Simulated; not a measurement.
# TiS3 (P2_1/m): a series of runs

The runs below take TiS3 through single point, with LDA+U.

All numbers are computed with an electronic-structure code; they aren't measurements. Logs are shortened: lines on timing, memory, paths and dates and some standing lists are left out, and cuts for length are marked.

### 1 The crystal as given

The structure is monoclinic, space group P2_1/m (No. 11). Conventional cell: a = 4.948 Å, b = 3.379 Å, c = 8.748 Å, α = 90.00°, β = 97.62°, γ = 90.00°. Ti (site symmetry m) is surrounded by 8 S at 2.44 to 2.64 Å. S (site symmetry m) is surrounded by 1 S at 2.12 Å. S (site symmetry m) has 4 Ti at 2.44 to 2.64 Å as nearest neighbours. Around S (site symmetry m) lie 1 S at 2.12 Å.

### 2 Single point, LDA+U

File input.yaml:

```yaml
crystal:
  lattice:
    - [4.9476, 0.0, 0.0]
    - [0.0, 3.3787, 0.0]
    - [-1.159538379, 0.0, 8.6707107643]
  atoms:
    - { symbol: Ti, position: [0.7128, 0.75, 0.849] }
    - { symbol: Ti, position: [0.2872, 0.25, 0.151] }
    - { symbol: S, position: [0.1117, 0.75, 0.327] }
    - { symbol: S, position: [0.8883, 0.25, 0.673] }
    - { symbol: S, position: [0.2399, 0.75, 0.9486] }
    - { symbol: S, position: [0.7601, 0.25, 0.0514] }
    - { symbol: S, position: [0.5386, 0.75, 0.3236] }
    - { symbol: S, position: [0.4614, 0.25, 0.6764] }
hamiltonian:
  xc: lda
  pseudopotentials: { kind: paw }
  hubbard: { sites: [{ species: Ti, l: d, u_eff: 6.0 }] }
kpoints:
  mp_grid: { grid: [5, 6, 3] }
scf:
  occupations: { method: fermi_dirac, width: 0.05 }
output:
  forces: true
  stress: true
  eigenvalues: true
  write_density: true
  write_potential: true
  elf: true
  volumetric_format: npy
```

Potentials or basis: built-in PAW.

The run is started by

```bash
> dft run input.yaml --threads 4 --pin off --max-ram 11264MiB --backend cpu --events-out ev --progress --plain --runs-dir out
```

Standard output:

```text
Warning: RAYON_NUM_THREADS=4 ignored (pool sized by the plan → 4); use --threads N
Ti: projections on atomic orbitals take those of the free atom [Ne] 3s2 3p6 3d2 4s2, of charge +0.00 (hamiltonian.pseudopotentials.projection_atoms); the dataset's partial waves leave at most 4.1e-7 of an orbital's norm unspanned inside its sphere
S: projections on atomic orbitals take those of the free atom [Ne] 3s2 3p4, of charge +0.00 (hamiltonian.pseudopotentials.projection_atoms); the dataset's partial waves leave at most 1.6e-7 of an orbital's norm unspanned inside its sphere
Engine: dft, aarch64-unknown-linux-gnu
Pseudopotentials: kind: paw
Pseudopotential: Ti, paw, valence charge 12, recommended cutoff 420 eV (normal), Ti.paw
Pseudopotential: S, paw, valence charge 6, recommended cutoff 420 eV (normal), S.paw
Functional definition: SPW92
  exchange = slater_x
  correlation = pw_c
Crystal: 8 atoms, lattice volume = 144.944 Å³
Basis set: ecut = 420 eV, 2841 PW (Γ)
Bands: 38, of which v1, the nominal top of the filled ones, is band 30 counted from 1 (29 counted from 0)
Symmetry: 4 space group operations
Space group: P21/m (ITA 11), of the structure as read, at distance tolerance 5.3e-5 Å
k-points: 32 of 90
Non-local potential: Ti, projectors of the file, l = 0: 3, l = 1: 2, l = 2: 3, l = 3: 1
Non-local potential: S, projectors of the file, l = 0: 2, l = 1: 2, l = 2: 2
PAW form: soft (Blöchl's): semilocal exchange-correlation on the pseudo side does not see the compensation charge
PAW frozen core: Ti, regenerated for the run's functional, and the local potential with it (the file was generated under x = pbe(κ = 0.804, μ = 0.2195149727645171), c = pbe(β = 0.06672455060314922))
PAW frozen core: S, regenerated for the run's functional, and the local potential with it (the file was generated under x = pbe(κ = 0.804, μ = 0.2195149727645171), c = pbe(β = 0.06672455060314922))
PAW one-centre angular grid: Ti, 590 points (default); XC on 64 Gauss nodes
PAW one-centre angular grid: S, 110 points (default); XC on 64 Gauss nodes
Initial density: superposition of atomic densities (chi_scale 0.1, normalization cell, long waves of neutral atoms under a Hubbard term (reshape's long-wave potential 0.55 eV rms, cloud 2.65 Å wide))
Initial wavefunctions: pseudopotential atomic-orbital guess
Functional: x = slater, c = lda
SCF iter   1: F=—  HF=-10117.229636 eV  |F-HF|=—  |Δ(HF+E_count)|=         —  Δρ=5.68e-2  dr2=2.08e1  ethr=3.10e-3  ⟨swp⟩=6.2  Hψ=5220  notcnv=0
preconditioner: auto → Resta (q_TF=auto, 2.355 Å⁻¹)  ε∞=8.4  [insulator: Δε(μ)=0.225 eV  Ē_g=7.519 eV  σ=0.050 eV  W_gap=0.78  n_scr=30 (ndim 8)  ℏωp=20.5 eV  f_vac=0.000  D(μ)=0.31/eV (n_scr^D=0)  ε∞_Penn≈8.4]
SCF iter   2: F=—  HF=-10115.468937 eV  |F-HF|=—  |Δ(HF+E_count)|=    1.76e0  Δρ=3.87e-2  dr2=2.57e0  ethr=3.10e-3  ⟨swp⟩=3.2  Hψ=2539  notcnv=0  defer=54
SCF iter   3: F=—  HF=-10115.031329 eV  |F-HF|=—  |Δ(HF+E_count)|=   4.38e-1  Δρ=1.89e-2  dr2=1.55e0  ethr=3.10e-3  ⟨swp⟩=3.4  Hψ=2634  notcnv=0  defer=56
SCF iter   4: F=—  HF=-10114.857614 eV  |F-HF|=—  |Δ(HF+E_count)|=   1.74e-1  Δρ=6.04e-3  dr2=5.14e-2  ethr=2.59e-3  ⟨swp⟩=2.9  Hψ=1933  notcnv=0  defer=53
SCF iter   5: F=—  HF=-10114.855742 eV  |F-HF|=—  |Δ(HF+E_count)|=   1.87e-3  Δρ=2.43e-3  dr2=1.36e-2  ethr=8.57e-5  ⟨swp⟩=3.1  Hψ=2184  notcnv=0  defer=58
SCF iter   6: F=—  HF=-10114.856329 eV  |F-HF|=—  |Δ(HF+E_count)|=   5.87e-4  Δρ=4.09e-4  dr2=4.31e-4  ethr=2.26e-5  ⟨swp⟩=2.1  Hψ=1717  notcnv=0  defer=60
SCF iter   7: F=—  HF=-10114.856388 eV  |F-HF|=—  |Δ(HF+E_count)|=   5.88e-5  Δρ=9.45e-5  dr2=2.06e-5  ethr=7.18e-7  ⟨swp⟩=2.0  Hψ=1630  notcnv=0  defer=60
SCF iter   8: F=—  HF=-10114.856380 eV  |F-HF|=—  |Δ(HF+E_count)|=   7.77e-6  Δρ=5.10e-5  dr2=5.52e-6  ethr=3.44e-8  ⟨swp⟩=2.1  Hψ=2084  notcnv=0  defer=60
SCF iter   9: F=—  HF=-10114.856380 eV  |F-HF|=—  |Δ(HF+E_count)|=   4.35e-7  Δρ=1.13e-5  dr2=2.25e-7  ethr=9.19e-9  ⟨swp⟩=2.7  Hψ=1896  notcnv=0  defer=60
SCF iter  10: F=—  HF=-10114.856380 eV  |F-HF|=—  |Δ(HF+E_count)|=  6.62e-10  Δρ=6.29e-6  dr2=1.03e-7  ethr=1.67e-10  ⟨swp⟩=14.2  Hψ=9156  notcnv=0
SCF iter  11: F=-10114.856380 eV  HF=-10114.856380 eV  |F-HF|=7.20e-10  |Δ(HF+E_count)|=   1.13e-8  Δρ=1.05e-6  dr2=3.20e-9  ethr=1.67e-10  ⟨swp⟩=7.4  Hψ=6718  notcnv=0
SCF 1 converged in 11 iterations: F = -10114.856380 eV  dr2 = 3.20e-9
SCF converged after 11 iterations
Free energy (F): -10114.856380 eV
Harris-Foulkes:  -10114.856380 eV  (|F-HF|=7.20e-10)
Internal energy: -10114.856336 eV  (E = F + TS)
E sigma→0 (E₀):  -10114.856358 eV
Entropy (-TS):   -0.000044 eV (-0.005 meV/atom)
Fermi energy:    8.533685 eV
--- Per-component energies (eV) ---
  E_band       = -406.550731
  E_kinetic    = 1186.448471
  E_local      = -3585.440536  (includes V_loc(G=0)·N_el)
  E_nonlocal   = 195.466815
  E_hartree    = 1466.687638
  E_xc         = -774.055962
  E_vxc        = -773.751472  (∫ρ·V_xc dr)
  E_hubbard    = 10.963083  (on-site DFT+U / exact-exchange correction)
  E_vhub       = 6.544737  (the Hubbard potential's part of the band-sum identity)
  E_paw        = -5406.127737  (= ΣΔE_a)
  E_vpaw       = -369.193249  (= ΣTr[D̂ρ^β])
  E_aug_tail   = 0.000213  (compensation charges beyond the density's cutoff)
  E_ewald      = -3210.369406
  E_core_change = 1.571086  (= ΣΔE_core)
  E_smearing   = -0.000044  (= −TS)
  E_closure    = -0.000000  (closes the sum)
  Σ components = -10114.856380   (vs F -10114.856380, Δ=0.00e0)
--- Forces (eV/Å), atoms counted from 1 ---
  atom   1  Ti     0.15430287     0.00000000    -0.54343516
  atom   2  Ti    -0.15430287    -0.00000000     0.54343516
  atom   3  S      1.01724637     0.00000000    -0.20332870
  atom   4  S     -1.01724637    -0.00000000     0.20332870
  atom   5  S     -0.12388313     0.00000000     0.01244194
  atom   6  S      0.12388313     0.00000000    -0.01244194
  atom   7  S     -0.88273753     0.00000000    -0.07725048
  atom   8  S      0.88273753    -0.00000000     0.07725048
  max |Σ_I F_I| component: 1.11e-16 eV/Å
--- Stress (GPa, compression-positive) ---
       -5.075400      -0.000000       0.533194
       -0.000000       1.113734      -0.000000
        0.533194      -0.000000      -0.536451
  P = ⅓ Tr σ = -1.4994 GPa (-14.994 kbar)
--- Band table (eV; the first three rows and the last of 32) ---
  k-point 0: bands = ["-49.7852", "-49.7830", "-26.4107", "-26.3959", "-26.3005", "-26.2966", "-26.1514", "-26.1403", "-7.4551", "-7.0428", "-5.1584", "-3.2683", "-2.3786", "-2.3316", "1.5017", "1.8492", "2.9547", "3.0746", "3.3373", "4.8426", "4.9564", "5.6118", "5.8655", "6.7519", "7.1836", "7.2791", "7.5773", "7.7104", "8.0292", "8.1760", "9.5379", "9.8876", "10.4421", "10.6414", "10.6506", "10.8470", "10.8958", "10.9425"]
  k-point 1: bands = ["-49.7852", "-49.7831", "-26.4107", "-26.3960", "-26.3005", "-26.2966", "-26.1514", "-26.1403", "-7.3742", "-7.1541", "-5.1132", "-3.2690", "-2.3685", "-2.3411", "1.5803", "1.8341", "2.2902", "2.9594", "4.4125", "4.8030", "4.9851", "5.6422", "5.9074", "6.5902", "6.8030", "7.2735", "7.5825", "7.7053", "7.9557", "8.1612", "9.4715", "10.0006", "10.4384", "10.6497", "10.6568", "10.7948", "10.8714", "10.9370"]
  k-point 2: bands = ["-49.7837", "-49.7821", "-26.4052", "-26.3928", "-26.3248", "-26.3222", "-26.1481", "-26.1385", "-7.2842", "-6.9300", "-4.9910", "-3.2470", "-2.2595", "-2.2170", "1.6459", "1.8385", "3.1473", "3.1855", "3.3324", "4.2773", "4.5617", "5.2112", "5.4978", "6.7331", "6.8959", "7.0095", "7.0327", "7.0686", "7.2404", "7.7681", "10.0793", "10.1307", "10.4366", "10.4694", "10.5865", "10.6920", "10.8708", "10.9961"]
  k-point 31: bands = ["-49.7768", "-49.7768", "-26.4012", "-26.4012", "-26.3854", "-26.3854", "-26.1370", "-26.1370", "-6.3778", "-6.3778", "-3.7428", "-3.7428", "-3.0181", "-3.0181", "2.3192", "2.3192", "3.2964", "3.2964", "4.2370", "4.2370", "4.5136", "4.5136", "4.8594", "4.8594", "6.1392", "6.1392", "6.2762", "6.2762", "6.8011", "6.8011", "9.2764", "9.2764", "10.1172", "10.1172", "10.9508", "10.9508", "11.2038", "11.2038"]
Occupation matrices written to <dir>
```

Wall time 4.7 s (4 threads of Arm Neoverse V2, shared host); peak memory 0.61 GiB.

What came out:

```yaml
Free_energy: -10114.8564 eV
Pressure: -1.5 GPa
Largest_force: 1.037 eV/Å
Band_gap_on_the_k_mesh: 0.72 eV, indirect (least direct gap 1.11 eV)
```

Forces on the atoms (eV/Å):
```
Ti   0.154  0.000 -0.543
Ti  -0.154  0.000  0.543
S    1.017  0.000 -0.203
S   -1.017  0.000  0.203
S   -0.124  0.000  0.012
S    0.124  0.000 -0.012
S   -0.883  0.000 -0.077
S    0.883  0.000  0.077
```

Stress tensor (GPa, compression positive):
```
-5.08  0.00  0.53
 0.00  1.11  0.00
 0.53  0.00 -0.54
```

Eigenvalues of the final occupation matrices:
| site | spin | trace | eigenvalues |
| --- | --- | --- | --- |
| site 1 | 1 | 1.28 | 0.10 0.23 0.29 0.33 0.34 |
| site 2 | 1 | 1.28 | 0.10 0.23 0.29 0.33 0.34 |

Caveat: odd divisions of the mesh miss points on the zone boundary, where band edges often lie, so the gap on the mesh can be too wide; the PAW data sets come from PBE, with cores solved anew for the run's functional, which leaves a small shift of forces and pressure; forces of over 1 eV/Å show positions far from the minimum, so gaps and moduli don't describe the material at rest. A k mesh can miss the band edges.

### 3 Single point, LDA+U

Changes to input.yaml since step 2:

```diff
@@ -17,3 +17,3 @@
   pseudopotentials: { kind: paw }
-  hubbard: { sites: [{ species: Ti, l: d, u_eff: 6.0 }] }
+  hubbard: { sites: [{ species: Ti, l: d, u_eff: 8.0 }] }
 kpoints:
@@ -26,5 +26 @@
   eigenvalues: true
-  write_density: true
-  write_potential: true
-  elf: true
-  volumetric_format: npy
```

Potentials or basis: built-in PAW.

The run is started by

```bash
> dft run input.yaml --threads 4 --pin off --max-ram 11264MiB --backend cpu --events-out ev --progress --plain --runs-dir out
```

Standard output:

```text
Warning: RAYON_NUM_THREADS=4 ignored (pool sized by the plan → 4); use --threads N
Ti: projections on atomic orbitals take those of the free atom [Ne] 3s2 3p6 3d2 4s2, of charge +0.00 (hamiltonian.pseudopotentials.projection_atoms); the dataset's partial waves leave at most 4.1e-7 of an orbital's norm unspanned inside its sphere
S: projections on atomic orbitals take those of the free atom [Ne] 3s2 3p4, of charge +0.00 (hamiltonian.pseudopotentials.projection_atoms); the dataset's partial waves leave at most 1.6e-7 of an orbital's norm unspanned inside its sphere
[... 79 lines left out ...]
  k-point 1: bands = ["-50.1970", "-50.1947", "-26.8123", "-26.7983", "-26.6653", "-26.6616", "-26.5623", "-26.5516", "-7.3417", "-7.1232", "-5.0637", "-3.1424", "-2.3122", "-2.2850", "1.6482", "1.8874", "2.3575", "3.0375", "4.4994", "4.8321", "5.0162", "5.7811", "5.9448", "6.6347", "6.8415", "7.3509", "7.6175", "7.7353", "7.9962", "8.2694", "10.0355", "10.5760", "10.5954", "10.6659", "10.7961", "10.8546", "10.9610", "11.1689"]
  k-point 2: bands = ["-50.1957", "-50.1940", "-26.8070", "-26.7952", "-26.6887", "-26.6862", "-26.5591", "-26.5499", "-7.2504", "-6.8961", "-4.9353", "-3.1255", "-2.2045", "-2.1587", "1.7080", "1.8942", "3.1931", "3.2620", "3.3976", "4.3371", "4.5755", "5.2591", "5.6314", "6.7791", "6.9337", "7.0709", "7.0904", "7.1169", "7.3269", "7.8922", "10.3038", "10.4695", "10.4876", "10.5155", "10.8922", "10.9461", "11.0010", "11.1283"]
  k-point 31: bands = ["-50.1884", "-50.1884", "-26.7885", "-26.7885", "-26.7627", "-26.7627", "-26.5484", "-26.5484", "-6.3375", "-6.3375", "-3.6639", "-3.6639", "-2.9576", "-2.9576", "2.3479", "2.3479", "3.3265", "3.3265", "4.2929", "4.2929", "4.5381", "4.5381", "4.9113", "4.9113", "6.2182", "6.2182", "6.3652", "6.3652", "6.9116", "6.9116", "9.3374", "9.3374", "10.3073", "10.3073", "10.9829", "10.9829", "11.5204", "11.5204"]
Occupation matrices written to <dir>
```

occupation_matrices:

```text
# The occupation matrices of the corrected shells as a run of the program 0.0.0 ended. An entry of
# hamiltonian.hubbard.sites starts from them by `starting_ns: <path of this file>`, where that key's refused
# combinations let it.
# Free energy -10111.261836 eV.
# projection_atom_Ti: [Ne] 3s2 3p6 3d2 4s2
# projection_atom_S: [Ne] 3s2 3p4
[... 29 lines left out ...]
  site1_d:
    matrix:
      - [0.10866463247210764, -0.002107344725579143, -3.539920093165172e-17, -0.0554896623506262, 1.734723475976807e-18]
      - [-0.002107344725579143, 0.2672834689070823, 2.3852447794681098e-18, 0.009042893690274788, -6.69901417324481e-17]
      - [-3.539920093165172e-17, 2.3852447794681098e-18, 0.3455996973943418, 6.193504910323444e-17, -0.007768301484291371]
      - [-0.055489662350626204, 0.009042893690274788, 6.194860163039051e-17, 0.1800733552097937, -8.673617379884035e-19]
      - [1.734723475976807e-18, -6.700369425960417e-17, -0.007768301484291371, -8.673617379884035e-19, 0.3361500509687121]
```

Wall time 3.8 s (4 threads of Arm Neoverse V2, shared host); peak memory 0.61 GiB.

What came out:

```yaml
Free_energy: -10111.2618 eV
Pressure: 0.0 GPa
Largest_force: 0.948 eV/Å
Band_gap_on_the_k_mesh: 0.72 eV, indirect (least direct gap 1.18 eV)
```

Forces on the atoms (eV/Å):
```
Ti   0.116  0.000 -0.519
Ti  -0.116  0.000  0.519
S    0.941  0.000 -0.116
S   -0.941  0.000  0.116
S   -0.128  0.000 -0.004
S    0.128  0.000  0.004
S   -0.819  0.000  0.003
S    0.819  0.000 -0.003
```

Stress tensor (GPa, compression positive):
```
-3.37  0.00  0.55
 0.00  2.79  0.00
 0.55  0.00  0.53
```

Eigenvalues of the final occupation matrices:
| site | spin | trace | eigenvalues |
| --- | --- | --- | --- |
| site 1 | 1 | 1.24 | 0.08 0.21 0.27 0.33 0.35 |
| site 2 | 1 | 1.24 | 0.08 0.21 0.27 0.33 0.35 |

Caveat: odd divisions of the mesh miss points on the zone boundary, where band edges often lie, so the gap on the mesh can be too wide; the PAW data sets come from PBE, with cores solved anew for the run's functional, which leaves a small shift of forces and pressure. A k mesh can miss the band edges.
